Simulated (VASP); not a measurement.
# AgBr: energy along a vibration (SMASS = -2)

AgBr, I4mm (no. 107), 2 atoms in the cell. LDA, energy along a line of displacements; PAW potentials Ag, Br (LDA set).

Space group without the displacement: Fm-3m (no. 225); Mode: optical mode at Gamma along x; Step along the mode (Å): 0.01.

## Input

INCAR:
```
SYSTEM = AgBr
  ALGO = Normal
  EDIFF = 1E-7
  ENCUT = 380
  GGA = CA
  IBRION = 0
  ISMEAR = 0
  ISYM = 0
  IWAVPR = 11
  KPAR = 2
  LASPH = .TRUE.
  LCHARG = .FALSE.
  LREAL = .FALSE.
  LWAVE = .FALSE.
  NELMIN = 4
  NSW = 9
  POTIM = 1
  PREC = Accurate
  SIGMA = 0.03
  SMASS = -2
```

KPOINTS:
```
Automatic mesh
0
Gamma
  7 7 7
  0 0 0
```

POSCAR:
```
AgBr
1.0
    0.0000000000      2.8701500000      2.8701500000
    2.8701500000      0.0000000000      2.8701500000
    2.8701500000      2.8701500000      0.0000000000
Ag Br
1 1
Direct
    0.0029652590     -0.0029652590     -0.0029652590
    0.4959969820      0.5040030180      0.5040030180

    0.0042553690   0.0000000000   0.0000000000
   -0.0057446310   0.0000000000   0.0000000000
```

Commands:
```
cat potpaw_LDA.64/Ag/POTCAR potpaw_LDA.64/Br/POTCAR > POTCAR
mpirun -np 2 vasp_std > vasp.out
```

## Result

- Harmonic frequency (THz, negative if unstable): 1.95
- Force constant (eV/Å²): 0.71
- Cubic term (eV/Å³): 0.0
- Quartic term (eV/Å⁴): 2

Energy along the mode:

| Displacement (Å) | Energy (meV) |
|---|---|
| -0.040 | 0.576 |
| -0.030 | 0.323 |
| -0.020 | 0.143 |
| -0.010 | 0.036 |
| 0.000 | 0.000 |
| 0.010 | 0.036 |
| 0.020 | 0.143 |
| 0.030 | 0.323 |
| 0.040 | 0.576 |

OSZICAR:
```
N       E                     dE             d eps       ncg     rms          rms(c)
DAV:   1     0.782575662904E+02    0.78258E+02   -0.71839E+03  4848   0.944E+02
DAV:   2    -0.357185947900E+01   -0.81829E+02   -0.76782E+02  5410   0.211E+02
DAV:   3    -0.645560872688E+01   -0.28837E+01   -0.28749E+01  5032   0.424E+01
DAV:   4    -0.647277415896E+01   -0.17165E-01   -0.17164E-01  5002   0.367E+00
DAV:   5    -0.647292837681E+01   -0.15422E-03   -0.15422E-03  5027   0.340E-01    0.618E+00
DAV:   6    -0.636555197046E+01    0.10738E+00   -0.27436E-01  4522   0.778E+00    0.416E+00
DAV:   7    -0.636007665764E+01    0.54753E-02   -0.48154E-02  4522   0.175E+00    0.161E+00
DAV:   8    -0.635862381930E+01    0.14528E-02   -0.31520E-03  4747   0.669E-01    0.263E-01
DAV:   9    -0.635851211807E+01    0.11170E-03   -0.45161E-04  4907   0.280E-01    0.410E-02
DAV:  10    -0.635851326462E+01   -0.11466E-05   -0.16159E-05  4607   0.620E-02    0.163E-02
DAV:  11    -0.635851494188E+01   -0.16773E-05   -0.46038E-06  4722   0.180E-02    0.521E-03
DAV:  12    -0.635851460035E+01    0.34153E-06   -0.60101E-07  4602   0.920E-03    0.186E-03
[... left out ...]
      8 T=  1840. E= -.61208985E+01 F= -.63587682E+01 E0= -.63587682E+01  EK= 0.23787E+00 SP= 0.00E+00 SK= 0.00E+00
[... last step whole ...]
       N       E                     dE             d eps       ncg     rms          rms(c)
DAV:   1    -0.635828748132E+01    0.48069E-03   -0.17106E-01  4472   0.287E+00    0.923E-02
DAV:   2    -0.635851712992E+01   -0.22965E-03   -0.24984E-03  4657   0.431E-01    0.201E-02
DAV:   3    -0.635851579047E+01    0.13394E-05   -0.12919E-05  5112   0.355E-02    0.142E-02
DAV:   4    -0.635851454950E+01    0.12410E-05   -0.41103E-06  4627   0.148E-02    0.444E-03
DAV:   5    -0.635851461413E+01   -0.64636E-07   -0.74600E-07  4562   0.529E-03
      9 T=  1840. E= -.61206449E+01 F= -.63585146E+01 E0= -.63585146E+01  EK= 0.23787E+00 SP= 0.00E+00 SK= 0.00E+00
```

VASP 6.6.1 took 161 s on 2 cores (Intel Xeon Platinum 8375C @ 2.90GHz (Ice Lake)), a shared host.
